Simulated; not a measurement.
Crystal: KMnF3.

```
Mn K F
1.0
     4.18930    0.00000    0.00000
     0.00000    4.18930    0.00000
     0.00000    0.00000    4.18930
Mn K F
1 1 3
Direct
  0.00000 0.00000 0.00000
  0.50000 0.50000 0.50000
  0.00000 0.00000 0.50000
  0.00000 0.50000 0.00000
  0.50000 0.00000 0.00000
```

| Property | Result |
| --- | --- |
| Program | unnamed code |
| Task | single point |
| Functional | PBEsol |
| Potentials or basis | built-in PAW |
| Cutoff | 420 eV (not typed: the program's choice for these potentials) |
| k mesh | 6 × 6 × 6 |
| Occupations | fermi-dirac, width 0.05 eV |
| Spin | collinear spin, ferromagnetic start |
| Starting moments | [4.0, 0.0, 0.0, 0.0, 0.0] μB |

On this cell: pressure -0.4 GPa; largest force zero by symmetry; net moment 5.00 μB per cell; site moments Mn +4.15; K +0.00; F +0.08 μB; band gap on the k mesh 1.07 eV, indirect (least direct gap 1.97 eV).

The same run follows on a disturbed copy (atoms moved at random, drawn with an rms of 0.05 Å):

```
CELL_PARAMETERS angstrom
4.18930 0.00000 0.00000
0.00000 4.18930 0.00000
0.00000 0.00000 4.18930
ATOMIC_POSITIONS crystal
Mn 0.00230 0.99593 0.00703
K 0.50119 0.49799 0.50639
F 0.99631 0.00010 0.50477
F 0.99040 0.50142 0.00030
F 0.49345 0.99289 0.99898
```

What does the disturbed cell give?

The energy moves by +1.4 meV/atom; pressure -0.4 GPa; largest force 0.257 eV/Å; net moment 5.00 μB per cell; site moments Mn +4.11; K +0.00; F +0.08 μB; band gap on the k mesh 1.07 eV, indirect (least direct gap 1.97 eV).

Forces on the atoms (eV/Å):
```
Mn  -0.214  0.129 -0.062
K    0.005 -0.002  0.008
F   -0.006  0.015 -0.006
F    0.012 -0.178  0.028
F    0.203  0.037  0.032
```

Stress tensor (GPa, compression positive):
```
-0.28  0.00 -0.01
 0.00 -0.39  0.01
-0.01  0.01 -0.41
```

Caveats: a cell with one magnetic atom can't hold antiferromagnetic order, which such compounds often take; the PAW data sets come from PBE, with cores solved anew for the run's functional, which leaves a small shift of forces and pressure.

A k mesh can miss the band edges.

Of two timed runs behind this (PBEsol single point; inputs of 5 atoms), the shorter took 2.3 s of wall time and the longer 20 s, on 2 threads of Intel Xeon 6975P-C (Granite Rapids). Launch command: `dft run input.yaml --threads 2 --pin off --max-ram 5632MiB --backend cpu --events-out ev --progress --plain --runs-dir out`. The hosts were shared, so the times are rough. The program was a development build.
